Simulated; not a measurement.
Runs of the program on ThH2. It takes space group I4/mmm (No. 139, tetragonal). The conventional cell has a = 4.100 Å, b = 4.100 Å, c = 5.030 Å, α = 90.00°, β = 90.00°, γ = 90.00°. Around Th (site symmetry 4/mmm) lie 8 H at 2.40 Å. Around H (site symmetry -4m2) lie 4 Th at 2.40 Å and 2 H at 2.51 to 2.52 Å.

```csv
level,cutoff (eV),gap on the mesh (eV),pressure (GPa)
BLYP,420,none,0.5
r2SCAN,500,none,(a)
revPBE,420,none,(b)
PBEsol,420,none,-6.0
LDA,420,none,-7.3
RPBE,420,none,-1.9
```

Alike in all rows: task band structure; potentials or basis built-in PAW; no spin polarisation; cell as given; k mesh 9 × 9 × 9; smearing fermi-dirac 0.05 eV.

Problem. Estimate the missing entries.

Solution. (a) -3.3; (b) -2.3.

Caveats: spin-orbit coupling is left out, which moves the levels of the heavy elements; the PAW data sets come from PBE, with cores solved anew for the run's functional, which leaves a small shift of forces and pressure; the magnetic or orbital state may not be the lowest (some runs).

A k mesh can miss the band edges, and the runs leave out spin-orbit coupling on Th.

A gap of «none» marks a metal or a gap under the smearing width.

Runs at the PBE level aren't shown here.

Wall time of the runs with 3 atoms in the input: LDA band structure, 2.4 s; PBEsol band structure, 2.5 s; revPBE band structure, 2.6 s; BLYP band structure, 3.2 s; RPBE band structure, 3.2 s; r2SCAN band structure, 6 s. They ran on 2 threads of Arm Neoverse V1. This isn't a like-for-like benchmark. The hosts were shared with other jobs. The program was a development build.
